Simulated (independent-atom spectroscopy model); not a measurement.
**VInO₄: X-ray fluorescence**

Material: VInO₄, density 4.758 g/cm³ (from a cell in the Crystallography Open Database). Simulated primary fluorescence of a thick homogeneous sample (Sherman equation, xraylib cascade cross sections); no secondary enhancement or detector response. Only a fixed set of main lines is modelled (Kα, Kβ; from Sc Lℓ, Lη, Lα, Lβ1-4,6,15, Lγ1-3; from Gd Mα and Mβ, which are rough), and Siegbahn partners within 80 eV are merged at their weighted mean. Lines under 1 keV or 0.3 % are left out.

Conditions: 17.479 keV photons, incidence 45°, take-off 45° from the surface.

```tsv
energy (keV)	assignment	relative intensity	depth (μm)
2.905	In Lℓ	1.2	3.0
3.112	In Lη	0.45	3.6
3.286	In Lα1,2	43.3	4.1
3.487	In Lβ1	20.5	4.7
3.559	In Lβ3,4	11.3	5.0
3.608	In Lβ6	0.40	5.2
3.714	In Lβ2,15	6.4	5.5
3.922	In Lγ1	1.3	2.7
4.160	In Lγ2,3	1.0	2.3
4.950	V Kα1,2	100.0	3.1
5.427	V Kβ1,3	16.5	3.9
```

The depth is the 1/e sampling depth of each line in this geometry.

Q: How do the shares of the listed intensity compare with the atomic fractions?

A: V: 57.6 % of the intensity, 16.7 % of the atoms; In: 42.4 % of the intensity, 16.7 % of the atoms. Excitation, fluorescence yield and absorption in the matrix differ from line to line. No peak is listed for O (not excited, outside the range or under the cut).
